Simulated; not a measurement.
EuNiGe3

Level of theory: DFT, PBE, scalar-relativistic, collinear spin; plane waves to 420 eV with PAW datasets, Γ-centred 10×10×10 mesh, 0.05 eV Gaussian smearing; PAW files: the program's generated set soft_2.

```
CELL_PARAMETERS angstrom
-2.18171 2.18171 4.94169
2.18171 -2.18171 4.94169
2.18171 2.18171 -4.94169
ATOMIC_POSITIONS crystal
Eu 0.00258 0.00258 0.00000
Ge 0.24748 0.74748 0.50000
Ge 0.74748 0.24748 0.50000
Ge 0.58212 0.58212 0.00000
Ni 0.34583 0.34583 0.00000
```

The chain of runs began from a structure of the Materials Project database, expanded in volume; all values here are this work's own. Such entries can be computed or ordered models and not known phases.

Magnetic state: ferromagnetic, site spin moments Eu 6.69 μB.

The run above is the reference. The same cell was run again with other input settings; several of them aren't fit for production, so the rows show the settings' effect and aren't properties of the material.

```tsv
keys changed	outcome	ΔE (meV/atom)	P (GPa)	gap on the mesh (eV)	cell moment (μB)	largest force component (eV/Å)	SCF iterations	rough core-seconds	new warnings
none (reference)	converged	0.0	0.0	metal	6.74	0.005	–	–	–
scf.convergence.dr2_threshold: 1e-11	converged	0.0	0.0	metal	6.74	0.005	21	260	–
```

ΔE is the energy with the smearing extrapolated to zero. It is left out where the change alters the Hamiltonian or the spin treatment. The varied runs start from atomic densities (corrected by the program's trained start where that serves), with the default search for lower states unless a row changes it, while the reference went on from a saved state, so a magnet may end in another state whatever the setting.

Question: What happens with these changes: scf.initial_density.chi_scale: 0.0; hamiltonian.xc: "pbe" → "revpbe"?

Answer: outcome converged, P (GPa) 1.8, gap on the mesh (eV) metal, cell moment (μB) 6.74, largest force component (eV/Å) 0.042, SCF iterations 16, rough core-seconds 210.

2 further runs (cut off, refused for memory, with changed atoms or starts, or in doubt) are left out.

Of the reference: Without a U the 4f levels of Eu lie too near the Fermi level, so their share of the states there, and what hangs on it, is overstated. These numbers lack spin–orbit coupling. The run wasn't fully tested for a lower electronic state. Site moments are of spin, integrated over atomic spheres.

Hardware for the timed run behind this: 4 threads of Arm Neoverse V2. The host was shared with other jobs. The program was a development build.
